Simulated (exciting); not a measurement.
Set up this calculation in exciting sodium, as the native input.

```yaml
Task: single point
Functional: PBE
Potentials_or_basis: all-electron LAPW+lo, shipped species files, valence relativity iora*
rgkmax: 7.5
k_mesh: 8 × 8 × 8
Occupations: gaussian, width 0.011 eV
Spin: no spin polarisation
outputlevel: normal
gmaxvr_cutoff_of_density_and_potential: 14 1/bohr
lmaxapw_and_lmaxmat: 10
lmaxvr: 8
nempty: 10
Valence_relativity: iora*
epsengy: 1e-05 Ha
epspot: 1e-05 Ha
maxscl: 60
Muffin-tin_radii: Hg 2.3, S 1.9 bohr
```

Crystal: HgS.

```xyz
2
Lattice="0.0000 2.9259 2.9259 2.9259 0.0000 2.9259 2.9259 2.9259 0.0000" Properties=species:S:1:pos:R:3 pbc="T T T"
Hg    0.0000    0.0000    0.0000
S     4.3888    4.3888    4.3888
```

Measurements of this composition are mostly on another form, of space group No. 152.

One way to write it, as run:

input.xml

```xml
<input>
  <title>HgS</title>
  <structure speciespath="./" tshift="false">
    <crystal scale="1">
      <basevect>0.000000000000 5.529055181736 5.529055181736</basevect>
      <basevect>5.529055181736 0.000000000000 5.529055181736</basevect>
      <basevect>5.529055181736 5.529055181736 0.000000000000</basevect>
    </crystal>
    <species speciesfile="Hg.xml" rmt="2.3">
      <atom coord="0.000000000000 0.000000000000 0.000000000000"/>
    </species>
    <species speciesfile="S.xml" rmt="1.9">
      <atom coord="0.750000000000 0.750000000000 0.750000000000"/>
    </species>
  </structure>
  <groundstate do="fromscratch" ngridk="8 8 8" rgkmax="7.5" gmaxvr="14" lmaxapw="10" lmaxmat="10" lmaxvr="8" xctype="GGA_PBE" stype="Gaussian" swidth="0.00040424" nempty="10" ValenceRelativity="iora*" epsengy="1e-05" epspot="1e-05" maxscl="60" tforce="true" outputlevel="normal"/>
  <properties>
    <chargedensityplot>
      <plot3d>
        <box grid="21 21 21">
          <origin coord="0 0 0"/>
          <point coord="1 0 0"/>
          <point coord="0 1 0"/>
          <point coord="0 0 1"/>
        </box>
      </plot3d>
    </chargedensityplot>
    <elfplot>
      <plot3d>
        <box grid="21 21 21">
          <origin coord="0 0 0"/>
          <point coord="1 0 0"/>
          <point coord="0 1 0"/>
          <point coord="0 0 1"/>
        </box>
      </plot3d>
    </elfplot>
    <exccplot>
      <plot3d>
        <box grid="21 21 21">
          <origin coord="0 0 0"/>
          <point coord="1 0 0"/>
          <point coord="0 1 0"/>
          <point coord="0 0 1"/>
        </box>
      </plot3d>
    </exccplot>
  </properties>
</input>
```

Potentials or basis: all-electron LAPW+lo, shipped species files, valence relativity iora*.

Launch:

```bash
$ OMP_NUM_THREADS=1 exciting_smp
```

Results of the run:

```
Band gap on the k mesh                            : none (metal or under the smearing width)
All electrons inside the program's atomic spheres : Hg 77.63; S 13.53 (radii Hg 2.3, S 1.9 bohr)
```

Run time: 2.1 min on 1 thread of Arm Neoverse V2, on a shared host, peak memory 0.14 GiB.
